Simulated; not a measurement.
# BW (Cmcm): further runs

Runs on BW. Level: r2SCAN+U. Tasks: projected density of states.

Everything below comes from runs of the program. Logs are shortened: lines on timing, memory, paths and dates and some standing lists are left out, and cuts for length are marked.

**1. The crystal as given**

It takes space group Cmcm (No. 63, orthorhombic). Conventional cell: a = 3.162 Å, b = 8.482 Å, c = 3.095 Å, α = 90.00°, β = 90.00°, γ = 90.00°. W (site symmetry m2m) has 7 B at 2.32 to 2.50 Å as nearest neighbours. B (site symmetry m2m) is surrounded by 2 B at 1.86 Å.

The cell comes from a database or a generator and needn't be the stable form of this composition.

**2. Projected density of states, r2SCAN+U**

Input file input.yaml:

```yaml
crystal:
  lattice:
    - [1.58090606, -4.24111568, 0.0]
    - [1.58090606, 4.24111568, 0.0]
    - [0.0, 0.0, 3.0951265]
  atoms:
    - { symbol: W, position: [0.14461477, 0.85538523, 0.25] }
    - { symbol: W, position: [0.85538523, 0.14461477, 0.75] }
    - { symbol: B, position: [0.43897816, 0.56102184, 0.25] }
    - { symbol: B, position: [0.56102184, 0.43897816, 0.75] }
hamiltonian:
  xc: r2scan
  pseudopotentials: { kind: paw }
  hubbard: { sites: [{ species: W, l: d, u_eff: 4.0 }] }
kpoints:
  mp_grid: { grid: [9, 9, 9] }
scf:
  occupations: { method: fermi_dirac, width: 0.05 }
  n_extra_bands: 10
output:
  forces: true
  stress: true
  eigenvalues: true
  dos: { projected: true, de: 0.05, nscf_kmesh: { grid: [14, 14, 14] } }
```

Potentials or basis: built-in PAW.

Run with:

```bash
$ dft run input.yaml --threads 2 --pin off --max-ram 5632MiB --backend cpu --events-out ev --progress --plain --runs-dir out
```

The log of the run:

```text
Warning: RAYON_NUM_THREADS=2 ignored (pool sized by the plan → 2); use --threads N
W: projections on atomic orbitals take those of the free atom [Kr 4d10 4f14] 5s2 5p6 5d4 6s2, of charge +0.00 (hamiltonian.pseudopotentials.projection_atoms); the dataset's partial waves leave at most 6.5e-5 of an orbital's norm unspanned inside its sphere
B: projections on atomic orbitals take those of the free atom [He] 2s2 2p1, of charge +0.00 (hamiltonian.pseudopotentials.projection_atoms); the dataset's partial waves leave at most 3.0e-9 of an orbital's norm unspanned inside its sphere
scf.n_extra_bands = 10 over 17 filled bands (N_el = 34.0): the run solves 27 bands
Engine: dft, aarch64-unknown-linux-gnu
Pseudopotentials: kind: paw
Pseudopotential: W, paw, valence charge 14, recommended cutoff 500 eV (meta_gga), W.paw
Pseudopotential: B, paw, valence charge 3, recommended cutoff 500 eV (meta_gga), B.paw
Functional definition: r2SCAN
  parameter k0 = 0.174
  parameter k1 = 0.065
  parameter a1 = 4.9479
  exchange = r2scan_x(k0 = k0, k1 = k1, a1 = a1)
  correlation = r2scan_c
Crystal: 4 atoms, lattice volume = 41.504 Å³
Basis set: ecut = 500 eV, 1037 PW (Γ), exchange–correlation on 144×144×96 points (64 copies of the dense FFT grid, shifted against one another)
Bands: 27, of which v1, the nominal top of the filled ones, is band 17 counted from 1 (16 counted from 0)
Symmetry: 8 space group operations
Space group: Cmcm (ITA 63), of the structure as read, at distance tolerance 3.5e-5 Å
k-points: 125 of 729
Non-local potential: W, projectors of the file, l = 0: 3, l = 1: 2, l = 2: 2, l = 3: 1
Non-local potential: B, projectors of the file, l = 0: 2, l = 1: 2, l = 2: 1
PAW form: soft (Blöchl's): semilocal exchange-correlation on the pseudo side does not see the compensation charge
PAW frozen core: W, regenerated for the run's functional (the file was generated under x = pbe(κ = 0.804, μ = 0.2195149727645171), c = pbe(β = 0.06672455060314922))
PAW frozen core: B, regenerated for the run's functional (the file was generated under x = pbe(κ = 0.804, μ = 0.2195149727645171), c = pbe(β = 0.06672455060314922))
PAW one-centre angular grid: W, 590 points (default); XC on 160 Gauss nodes
PAW one-centre angular grid: B, 302 points (default); XC on 160 Gauss nodes
Initial density: superposition of atomic densities (chi_scale 0.1, normalization cell, long waves of neutral atoms under a Hubbard term (reshape's long-wave potential 0.00 eV rms, cloud 2.46 Å wide))
Initial wavefunctions: pseudopotential atomic-orbital guess
Functional: x = r2scan, c = r2scan; τ floored in thin density (d = 2e-4 eV/Å³)
SCF iter   1: F=—  HF=-21100.370517 eV  |F-HF|=—  |Δ(HF+E_count)|=         —  Δρ=9.33e-2  dr2=6.84e0  dr2_τ=5.48e-1  ethr=3.10e-3  ⟨swp⟩=6.0  Hψ=16406  notcnv=0  defer=3
preconditioner: auto → Kerker (q_TF=auto, 2.639 Å⁻¹)  [metal: Δε(μ)=0.017 eV  Ē_g=11.471 eV  σ=0.050 eV  W_gap=0.08  n_scr=12 (ndim 8)  ℏωp=24.5 eV  f_vac=0.000  D(μ)=1.60/eV (n_scr^D=12)]
SCF iter   2: F=—  HF=-21099.267557 eV  |F-HF|=—  |Δ(HF+E_count)|=    1.10e0  Δρ=4.29e-2  dr2=1.26e0  dr2_τ=9.43e-2  ethr=3.10e-3  ⟨swp⟩=2.7  Hψ=6702  notcnv=0  defer=346
SCF iter   3: F=—  HF=-21099.284792 eV  |F-HF|=—  |Δ(HF+E_count)|=   1.72e-2  Δρ=1.05e-2  dr2=2.20e-2  dr2_τ=2.13e-3  ethr=3.10e-3  ⟨swp⟩=2.3  Hψ=5165  notcnv=0  defer=329
SCF iter   4: F=—  HF=-21099.316385 eV  |F-HF|=—  |Δ(HF+E_count)|=   3.16e-2  Δρ=2.94e-3  dr2=1.52e-3  dr2_τ=7.60e-5  ethr=6.48e-5  ⟨swp⟩=2.4  Hψ=6305  notcnv=0  defer=338
SCF iter   5: F=—  HF=-21099.318637 eV  |F-HF|=—  |Δ(HF+E_count)|=   2.25e-3  Δρ=6.39e-4  dr2=1.17e-4  dr2_τ=1.32e-5  ethr=4.47e-6  ⟨swp⟩=2.6  Hψ=4937  notcnv=0  defer=338
SCF iter   6: F=—  HF=-21099.318703 eV  |F-HF|=—  |Δ(HF+E_count)|=   6.63e-5  Δρ=1.87e-4  dr2=7.39e-6  dr2_τ=3.42e-7  ethr=3.43e-7  ⟨swp⟩=2.2  Hψ=4271  notcnv=0  defer=338
SCF iter   7: F=—  HF=-21099.318710 eV  |F-HF|=—  |Δ(HF+E_count)|=   7.35e-6  Δρ=3.71e-5  dr2=2.61e-7  dr2_τ=2.62e-8  ethr=2.17e-8  ⟨swp⟩=2.5  Hψ=4707  notcnv=0  defer=338
SCF iter   8: F=-21099.318711 eV  HF=-21099.318711 eV  |F-HF|=1.16e-8  |Δ(HF+E_count)|=   3.76e-7  Δρ=9.07e-6  dr2=1.59e-8  dr2_τ=1.21e-9  ethr=2.94e-10  ⟨swp⟩=11.8  Hψ=16720  notcnv=0
SCF 1 converged in 8 iterations: F = -21099.318711 eV  dr2 = 1.59e-8
NSCF: frozen V_eff on 456 k-points
SCF converged after 8 iterations
Free energy (F): -21099.318711 eV
Harris-Foulkes:  -21099.318711 eV  (|F-HF|=1.16e-8)
Internal energy: -21099.305881 eV  (E = F + TS)
E sigma→0 (E₀):  -21099.312296 eV
Entropy (-TS):   -0.012830 eV (-3.207 meV/atom)
Fermi energy:    21.715816 eV
--- Per-component energies (eV) ---
  E_band       = -155.544994
  E_kinetic    = 1007.506227
  E_local      = -1289.060066  (includes V_loc(G=0)·N_el)
  E_nonlocal   = 23.038399
  E_hartree    = 476.463770
  E_xc         = -564.393562
  E_vxc        = -607.576746  (∫ρ·V_xc dr)
  E_hubbard    = 9.789600  (on-site DFT+U / exact-exchange correction)
  E_vhub       = -0.288629  (the Hubbard potential's part of the band-sum identity)
  E_paw        = -17347.055890  (= ΣΔE_a)
  E_vpaw       = -273.097352  (= ΣTr[D̂ρ^β])
  E_aug_tail   = -0.000097  (compensation charges beyond the density's cutoff)
  E_vtau       = 31.004444  (kinetic-family band-sum trace: ∫τ·v_τ [+ j·A + Jᵃ·Aᵃ] dr)
  E_ewald      = -3414.381481
  E_core_change = -1.212782  (= ΣΔE_core)
  E_smearing   = -0.012830  (= −TS)
  E_closure    = 0.000000  (closes the sum)
  Σ components = -21099.318711   (vs F -21099.318711, Δ=0.00e0)
--- Forces (eV/Å), atoms counted from 1 ---
  atom   1  W      0.00000000    -0.08196654     0.00000000
  atom   2  W      0.00000000     0.08196654     0.00000000
  atom   3  B      0.00000000     0.02424211     0.00000000
  atom   4  B      0.00000000    -0.02424211     0.00000000
  max |Σ_I F_I| component: 3.47e-18 eV/Å
--- Stress (GPa, compression-positive) ---
        0.354065       0.000000       0.000000
        0.000000      -1.706658       0.000000
        0.000000       0.000000       1.326912
  P = ⅓ Tr σ = -0.0086 GPa (-0.086 kbar)
--- Band table (eV; the first three rows and the last of 125) ---
  k-point 0: bands = ["-54.8138", "-54.6952", "-18.9047", "-18.4871", "-18.4779", "-18.2474", "-18.0514", "-18.0493", "6.6312", "12.4299", "16.3232", "16.4241", "16.6366", "16.8238", "19.1600", "20.1179", "20.8117", "21.4946", "22.6955", "23.3986", "23.8398", "26.0051", "26.2057", "29.1810", "29.6044", "29.6797", "30.2159"]
  k-point 1: bands = ["-54.8087", "-54.6974", "-18.8785", "-18.5064", "-18.4757", "-18.2502", "-18.1033", "-18.0689", "6.8543", "12.6297", "15.5839", "16.4828", "16.5748", "17.1958", "18.8678", "19.5228", "20.8396", "21.7432", "22.6159", "23.4830", "23.8461", "26.5206", "27.0920", "28.8488", "29.0442", "29.8577", "31.2296"]
  k-point 2: bands = ["-54.7944", "-54.7041", "-18.8047", "-18.5735", "-18.4442", "-18.2600", "-18.2357", "-18.1281", "7.4923", "13.0897", "14.3823", "16.1630", "16.9217", "17.4947", "18.1319", "18.3049", "21.2276", "22.3714", "22.7930", "23.7420", "24.0728", "26.8024", "27.8833", "28.6487", "29.0820", "30.5992", "32.8021"]
  k-point 124: bands = ["-54.7483", "-54.7395", "-18.9339", "-18.9105", "-18.3667", "-18.2992", "-18.1162", "-18.0935", "9.9641", "10.9782", "14.7651", "15.8688", "17.2930", "17.4960", "18.1699", "18.8209", "19.9110", "20.9333", "21.4487", "22.2895", "24.4026", "24.8241", "30.6945", "30.7320", "31.0422", "31.9238", "32.6755"]
Occupation matrices written to <dir>
```

dos.tsv:

```text
# E-E_F[eV]	g_bin_mean(E)[states/eV]	N(E)
# format = dft-dos/2
# fermi_ev = 21.736065
# fermi_mp_grid = 14 14 14
# fermi_mp_shift = 0 0 0
# nscf_kmesh_grid = 14 14 14
# nscf_kmesh_shift = 0 0 0
# tetrahedron_fermi_ev = 21.735670
# g_bin_mean(E): the states in a bin one row spacing wide, centred on E, divided by that spacing. States that the method places at a single energy (under output.dos.method: tetrahedron, those of a tetrahedron whose four corners have one energy) are counted whole in the row whose bin holds that energy (on the edge of two bins, in the lower row). The sum of g_bin_mean over a run of rows, times the row spacing, is the number of states from half a spacing under the first of them to half a spacing over the last (a plain sum, not the trapezoid rule).
-77.049894	0.000000e0	0.000000e0
-76.999894	0.000000e0	0.000000e0
-76.949894	0.000000e0	0.000000e0
-76.899894	0.000000e0	0.000000e0
-76.849894	0.000000e0	0.000000e0
-76.799894	0.000000e0	0.000000e0
[... 1799 lines left out ...]
13.200106	0.000000e0	5.400000e1
13.250106	0.000000e0	5.400000e1
```

occupation_matrices:

```text
# The occupation matrices of the corrected shells as a run of the program 0.0.0 ended. An entry of
# hamiltonian.hubbard.sites starts from them by `starting_ns: <path of this file>`, where that key's refused
# combinations let it.
# Free energy -21099.318711 eV.
# projection_atom_W: [Kr 4d10 4f14] 5s2 5p6 5d4 6s2
# projection_atom_B: [He] 2s2 2p1
format: dft-occupation-matrices/1
[... 21 lines left out ...]
      - [0.0, 0.0, 0.5635412756367284, 0.0, 0.0]
      - [-0.0010253635932616467, 0.0, 0.0, 0.4002960395728458, 0.0]
      - [0.0, 0.0, 0.0, 0.0, 0.5557180955625737]
  site1_d:
    matrix:
      - [0.41652176879827113, 0.0, 0.0, -0.0010253635932616467, 0.0]
      - [0.0, 0.547395702234638, 0.0, 0.0, 0.0]
      - [0.0, 0.0, 0.5635412756367284, 0.0, 0.0]
      - [-0.0010253635932616467, 0.0, 0.0, 0.4002960395728459, 0.0]
      - [0.0, 0.0, 0.0, 0.0, 0.5557180955625737]
```

Run time: 30 s. Hardware: 2 threads of Arm Neoverse V1, shared host; peak memory 0.87 GiB.

Results:

- Free energy: -21099.3187 eV
- Pressure: 0.0 GPa
- Largest force: 0.082 eV/Å
- Band gap on the k mesh: none (metal or under the smearing width)
- Density of states at the Fermi level: 1.38 states/eV per cell

Forces on the atoms (eV/Å):
```
W    0.000 -0.082  0.000
W    0.000  0.082  0.000
B    0.000  0.024  0.000
B    0.000 -0.024  0.000
```

Stress tensor (GPa, compression positive):
```
 0.35  0.00  0.00
 0.00 -1.71  0.00
 0.00  0.00  1.33
```

States per cell in windows of 1 eV (zero at the Fermi level; states under -8 eV left out):
```tsv
from (eV)	total	W 5d	B 2p	B 2s	W 6s	W 5p	W 5s
-8.0	1.45	0.55	0.62	0.12	0.12	0.03	0.02
-7.0	1.72	0.78	0.74	0.07	0.09	0.03	0.01
-6.0	2.60	1.38	1.06	0.07	0.04	0.04	0.00
-5.0	2.93	1.89	0.82	0.06	0.09	0.05	0.00
-4.0	2.14	1.62	0.38	0.03	0.04	0.03	0.00
-3.0	0.86	0.74	0.09	0.01	0.01	0.00	0.00
-2.0	0.85	0.73	0.09	0.01	0.01	0.00	0.00
-1.0	1.33	1.13	0.16	0.01	0.01	0.00	0.00
0.0	1.33	1.10	0.16	0.01	0.02	0.00	0.00
1.0	2.15	1.82	0.23	0.03	0.02	0.00	0.00
2.0	3.00	2.44	0.39	0.07	0.04	0.00	0.00
3.0	1.48	1.07	0.28	0.07	0.02	0.00	0.00
4.0	1.62	0.73	0.44	0.27	0.10	0.00	0.00
5.0	2.26	0.89	0.66	0.39	0.20	0.00	0.00
6.0	1.79	0.52	0.58	0.29	0.26	0.00	0.01
7.0	1.72	0.42	0.56	0.25	0.31	0.00	0.01
```

Eigenvalues of the final occupation matrices:
| site | spin | trace | eigenvalues |
| --- | --- | --- | --- |
| site 1 | 1 | 2.48 | 0.40 0.42 0.55 0.56 0.56 |
| site 2 | 1 | 2.48 | 0.40 0.42 0.55 0.56 0.56 |

Caveat: U without spin polarisation on a metal has little footing; the PAW data sets come from PBE, with cores solved anew for the run's functional, which leaves a small shift of forces and pressure; the U is typed as a test and isn't derived for this compound; the density of states is complete only up to the lowest level of the last band computed.

**3. Projected density of states, r2SCAN+U**

Changes to input.yaml since step 2:

```diff
@@ -13,3 +13,3 @@
   pseudopotentials: { kind: paw }
-  hubbard: { sites: [{ species: W, l: d, u_eff: 4.0 }] }
+  hubbard: { sites: [{ species: W, l: d, u_eff: 5.0 }] }
 kpoints:
```

Potentials or basis: built-in PAW.

Run with:

```bash
$ dft run input.yaml --threads 2 --pin off --max-ram 5632MiB --backend cpu --events-out ev --progress --plain --runs-dir out
```

Wall time 30 s (2 threads of Arm Neoverse V1, shared host); peak memory 0.87 GiB.

Results (log left out):

- Free energy: -21096.8780 eV
- Pressure: 0.6 GPa
- Largest force: 0.127 eV/Å
- Band gap on the k mesh: none (metal or under the smearing width)
- Density of states at the Fermi level: 1.31 states/eV per cell

Forces in eV/Å, atoms in the order of the input:
```
W    0.000 -0.127  0.000
W    0.000  0.127  0.000
B    0.000  0.021  0.000
B    0.000 -0.021  0.000
```

Stress tensor (GPa, compression positive):
```
 1.03  0.00  0.00
 0.00 -1.63  0.00
 0.00  0.00  2.44
```

Levels at points of the mesh, in eV from the Fermi level:
| k point | band 15 | band 16 | band 17 | band 18 | band 19 | band 20 |
| --- | --- | --- | --- | --- | --- | --- |
| (0.00, 0.00, 0.00) | -2.41 | -1.67 | -0.96 | -0.29 | 0.91 | 1.85 |

States per cell in windows of 1 eV (zero at the Fermi level; states under -8 eV left out):
```
from (eV)  total  W 5d  B 2p  B 2s  W 6s  W 5p  W 5s
     -8.0   1.49  0.57  0.64  0.12  0.12  0.03  0.02
     -7.0   1.74  0.79  0.75  0.07  0.09  0.03  0.01
     -6.0   2.65  1.41  1.07  0.07  0.04  0.04  0.00
     -5.0   3.04  2.00  0.80  0.06  0.09  0.05  0.00
     -4.0   1.97  1.50  0.35  0.03  0.03  0.03  0.00
     -3.0   0.83  0.71  0.08  0.01  0.01  0.00  0.00
     -2.0   0.87  0.75  0.10  0.01  0.01  0.00  0.00
     -1.0   1.32  1.12  0.16  0.01  0.01  0.00  0.00
      0.0   1.28  1.06  0.16  0.01  0.02  0.00  0.00
      1.0   2.18  1.85  0.24  0.03  0.02  0.00  0.00
      2.0   2.89  2.34  0.38  0.07  0.04  0.00  0.00
      3.0   1.63  1.19  0.30  0.08  0.02  0.00  0.00
      4.0   1.69  0.76  0.46  0.29  0.11  0.00  0.00
      5.0   2.22  0.86  0.66  0.38  0.20  0.00  0.00
      6.0   1.78  0.51  0.57  0.29  0.26  0.00  0.01
      7.0   1.72  0.42  0.56  0.25  0.32  0.00  0.01
```

Eigenvalues of the final occupation matrices:
| site | spin | trace | eigenvalues |
| --- | --- | --- | --- |
| site 1 | 1 | 2.48 | 0.39 0.41 0.55 0.56 0.57 |
| site 2 | 1 | 2.48 | 0.39 0.41 0.55 0.56 0.57 |

Caveat: U without spin polarisation on a metal has little footing; the PAW data sets come from PBE, with cores solved anew for the run's functional, which leaves a small shift of forces and pressure; the U is typed as a test and isn't derived for this compound; the density of states is complete only up to the lowest level of the last band computed.
